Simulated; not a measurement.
Clean, relaxed (010) surface of TiAl₂, space group Cmmm (No. 65) (top face towards +c; atoms held fixed, by place in the list: 1, 2, 3, 4):

```
CELL_PARAMETERS angstrom
3.93327 0.00000 0.00000
0.00000 4.00775 0.00000
0.00000 0.00000 23.07474
ATOMIC_POSITIONS crystal
Al 0.50000 0.00000 0.36837
Al 0.00000 0.50000 0.36837
Ti 0.00000 0.00000 0.45052
Al 0.50000 0.50000 0.45941
Al 0.00000 0.50000 0.54248
Ti 0.50000 0.00000 0.54972
Al 0.00000 0.00000 0.63424
Al 0.50000 0.50000 0.63443
```

Theory: DFT PBE, scalar-relativistic, plane waves, PAW. Settings: cutoff 420 eV, Γ-centred mesh 7×7×1 on the computed 8-atom cell, Gaussian smearing of 0.10 eV; no spin polarisation. A dipole correction removes the field between periodic images along c.

O (atom) is put at the top (Al) at (0.50, 0.50) site, one adsorbate per 15.8 Å², and relaxed. E_ads counts from the clean slab and the free adsorbate (spin-polarised where it has unpaired electrons); negative means bound. Heights count from the highest slab atom after relaxation. Bonded neighbours lie within 1.25 times the sum of covalent radii (1.35 for H) and, on that scale, within 12 % of the closest. With the adsorbate the cell is lengthened along c to keep the vacuum.

Question: How strongly does it bind, and where does its anchoring atom end?

Answer: -4.57 eV; at (0.50, 0.50), 1 bonded neighbour (Al).

Question: How high does its anchoring atom sit over the highest slab atom, and what is the shortest contact with the surface?

Answer: 1.44 Å; O–Al 1.67 Å.

Question: The clean face has a work function of 4.34 eV. How does the adsorbate change it?

Answer: By +3.35 eV.

Each end is the local minimum or symmetric point that its start leads to. The slab is only 6.1 Å thick, so the energies aren't converged with thickness.

For at least one of the starts the bottom face's work function also shifts by over 0.1 eV: the slab is too thin to screen the adsorbate, so the work functions aren't converged with thickness.

Spin polarisation was left out, and a magnetic state may lie lower.

Wall-clock times, where recorded: PBE relaxation (4 runs, 8 to 9 atoms), 13 s to 2.1 min each on 1 to 2 threads of Intel Xeon 6975P-C (Granite Rapids); PBE cell relaxation (6 atoms), 4.3 min on one thread of Intel Xeon at 2.5 GHz (Skylake/Cascade Lake); PBE single point, 5.6 min on one thread (processor not recorded). The times give a sense of scale, and aren't a controlled comparison. Some hosts were shared, so the times are rough. The program was a development build.
